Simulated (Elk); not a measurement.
# La3In: Fourier components of the all-electron density

```
CELL_PARAMETERS angstrom
5.08540 0.00000 0.00000
0.00000 5.08540 0.00000
0.00000 0.00000 5.08540
ATOMIC_POSITIONS crystal
La 0.00000 0.50000 0.50000
La 0.50000 0.00000 0.50000
La 0.50000 0.50000 0.00000
In 0.00000 0.00000 0.00000
```

Atom numbers follow the list: La1, La2, La3, In4.

The geometry is COD entry 1538828, unchecked; take it as a test cell.

No spin–orbit coupling, which matters for the heavy atoms here.

These are results of DFT, PBE, all-electron APW+lo, Dirac cores, scalar-relativistic bands in Elk 11.2.3 with local patches, not measurements.

The runs use a Γ-centred 7×7×7 k mesh, Fermi–Dirac smearing of 0.0816 eV, R·Kmax = 8 on the mean sphere radius, lmax = 10, no spin polarisation; local orbitals for empty d or f shells were added to the species files; no run of a second program bears this one out, and levels, gaps and moments can depend on Elk's basis and start.

|F| is in electrons for the cell listed above (4 atoms), for atoms at rest (no thermal factor, no anomalous dispersion); h k l refer to that cell's reciprocal vectors, one member of each set of equal d and |F|.

| h k l | count | d (Å) | sin θ/λ (1/Å) | F modulus (e) |
| --- | --- | --- | --- | --- |
| 1 0 0 | 6 | 5.0854 | 0.098 | 6.65 |
| 0 1 1 | 12 | 3.5959 | 0.139 | ? |
| 1 1 1 | 8 | 2.9361 | 0.170 | 182.76 |
| 0 2 0 | 6 | 2.5427 | 0.197 | 175.92 |
| 1 2 0 | 24 | 2.2743 | 0.220 | 5.63 |
| 1 -1 -2 | 24 | 2.0761 | 0.241 | 5.52 |
| 0 2 -2 | 12 | 1.7980 | 0.278 | ? |
| 1 -2 2 | 24 | 1.6951 | 0.295 | 5.22 |
| 3 0 0 | 6 | 1.6951 | 0.295 | 5.16 |
| 0 1 -3 | 24 | 1.6081 | 0.311 | 5.18 |
| 3 -1 -1 | 24 | 1.5333 | 0.326 | 146.24 |
| 2 2 -2 | 8 | 1.4680 | 0.341 | ? |
| 3 0 -2 | 24 | 1.4104 | 0.355 | 5.12 |
| 1 2 -3 | 48 | 1.3591 | 0.368 | 5.13 |
| 0 0 4 | 6 | 1.2714 | 0.393 | 133.60 |
| 1 0 -4 | 24 | 1.2334 | 0.405 | 5.14 |
| 3 2 -2 | 24 | 1.2334 | 0.405 | 5.14 |
| 1 -1 -4 | 24 | 1.1986 | 0.417 | 5.11 |
| 3 3 0 | 12 | 1.1986 | 0.417 | 5.19 |
| 1 3 -3 | 24 | 1.1667 | 0.429 | 127.78 |
| 4 0 -2 | 24 | 1.1371 | 0.440 | 125.99 |
| 4 2 1 | 48 | 1.1097 | 0.451 | 5.16 |
| 3 3 2 | 24 | 1.0842 | 0.461 | 5.15 |
| 2 -2 4 | 24 | 1.0381 | 0.482 | 119.67 |
| 0 3 4 | 24 | 1.0171 | 0.492 | 5.09 |
| 5 0 0 | 6 | 1.0171 | 0.492 | 5.08 |
| 0 1 -5 | 24 | 0.9973 | 0.501 | 5.07 |
| 3 -4 -1 | 48 | 0.9973 | 0.501 | 5.07 |
| 3 -3 3 | 8 | 0.9787 | 0.511 | 115.57 |
| 1 -1 -5 | 24 | 0.9787 | 0.511 | 115.54 |

(1) Fill in the row 0 2 -2.

(2) Fill in the row 2 2 -2.

(3) Fill in the row 0 1 1.

(4) What is F(000)?

Answers

(1) |F| = 156.56 e.

(2) |F| = 143.41 e.

(3) |F| = 5.99 e.

(4) The number of electrons in the cell, 220.

Run time: the Elk run behind this (4 atoms in its input) took 2.9 min of wall time on one thread of Arm Neoverse V2. The command was `OMP_NUM_THREADS=1 elk`. The host was shared, so the time is rough.
